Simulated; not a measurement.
Relaxed sheet of FeCl3:

```yaml
crystal:
  lattice:
    - [6.11232, 0.00000, 0.00000]
    - [-3.05616, 5.29342, 0.00000]
    - [0.00000, 0.00000, 31.50743]
  periodic: [true, true, false]
  atoms:
    - { symbol: Cl, position: [0.02241, 0.32997, 0.45613] }
    - { symbol: Cl, position: [0.30756, 0.97759, 0.45613] }
    - { symbol: Cl, position: [0.67003, 0.69244, 0.45613] }
    - { symbol: Fe, position: [0.33333, 0.66667, 0.49523] }
    - { symbol: Fe, position: [0.00000, 0.00000, 0.50477] }
    - { symbol: Cl, position: [0.31092, 0.33669, 0.54387] }
    - { symbol: Cl, position: [0.02577, 0.68908, 0.54387] }
    - { symbol: Cl, position: [0.66331, 0.97423, 0.54387] }
```

Computed with DFT PBE+D3(BJ), scalar-relativistic, plane waves, PAW. Cutoff 420 eV; k points 9×9×1 on the computed 8-atom cell (Γ-centred); Gaussian smearing, width 0.02 eV; collinear spin from starting moments 0.28 0.28 0.28 4.18 4.18 0.28 0.28 0.28 μB. The sheet is isolated along c (Coulomb cut-off).

Atoms relax at each strain; stress is positive in compression. Unstrained: gap 0.50 eV, thickness 2.764 Å.

Under strain along x (y held):

| strain (%) | ΔE (meV/cell) | σxx (N/m) | σyy (N/m) | gap | thickness (Å) |
| --- | --- | --- | --- | --- | --- |
| -2 | ? | ? | ? | ? | ? |
| +2 | 10.7 | -0.53 | -0.21 | 0.48 eV | 2.771 |
| +5 | 62.5 | -1.17 | -0.49 | 0.45 eV | 2.787 |

Task: Fill in the missing row.

Result: ΔE (meV/cell): 11.1, σxx (N/m): 0.55, σyy (N/m): 0.19, gap: 0.44 eV, thickness (Å): 2.790.

The state reached may not be the lowest one. The program reads another magnetic order as possibly lower. An odd mesh misses points on the zone edge, so a gap read on it can be too wide. Moments started parallel, and an antiferromagnetic order may lie lower. An atom lies near a switch of its D3 coefficient C6 between reference coordination numbers, so the dispersion energy changes steeply there and can make or shift the minimum. Gaps are read on the k points sampled, so a band crossing between them can be missed. Semilocal functionals without U can misjudge the magnetic state of such a slab.

1 further run of this set didn't finish or converge.

Wall-clock times with 8 atoms in the input, where recorded: PBE+D3(BJ) cell relaxation (2 runs), 2.8 to 9.3 min each; PBE+D3(BJ) relaxation (3 runs), 6.8 to 11 min each. They ran on 4 threads (processor not recorded). The times give a sense of scale, and aren't a controlled comparison. The program was a development build.
